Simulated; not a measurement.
Crystal: Cd2TeSe.

```
Te Cd Se
1.0
     4.49985    0.00000    0.00000
     0.00000    4.49985    0.00000
     0.00000    0.00000    6.32643
Te Cd Se
1 2 1
Direct
  0.00000 0.00000 0.50000
  0.00000 0.50000 0.23232
  0.50000 0.00000 0.76768
  0.50000 0.50000 0.00000
```

The cell comes from a database or a generator and needn't be the stable form of this composition.

Base run:

| Item | Value |
| --- | --- |
| Program | unnamed code |
| Functional | r2SCAN |
| Potentials or basis | built-in PAW |
| Cutoff | 500 eV (not typed: the program's choice for these potentials) |
| k mesh | 6 × 6 × 4 |
| Occupations | fermi-dirac, width 0.05 eV |
| Spin | no spin polarisation |

Its results: band gap on the k mesh 0.92 eV, direct; pressure -0.1 GPa; largest force 0.006 eV/Å.

Problem. The run is repeated on the same cell with these changes: functional from r2SCAN to PBEsol; cutoff from 500 eV (not typed: the program's choice for these potentials) to 420 eV (not typed: the program's choice for these potentials). What comes out?

Solution. Band gap on the k mesh 0.34 eV, direct; pressure -1.3 GPa; largest force 0.019 eV/Å.

r2SCAN gives the wider gap, since meta-GGAs in the generalised Kohn-Sham scheme recover part of the derivative discontinuity.

Caveats: spin-orbit coupling is left out, which moves the levels of the heavy elements; the PAW data sets come from PBE, with cores solved anew for the run's functional, which leaves a small shift of forces and pressure.

Wall times with 4 atoms in the input: PBEsol band structure, 30 s; r2SCAN band structure, 51 s. They ran on one thread of Intel Xeon at 2.3 GHz. Launch command: `dft run input.yaml --threads 1 --pin off --max-ram 3584MiB --backend cpu --events-out ev --progress --plain --runs-dir out`. The times give a sense of scale, and aren't a controlled comparison. The hosts were shared, so the times are rough. The program was a development build.
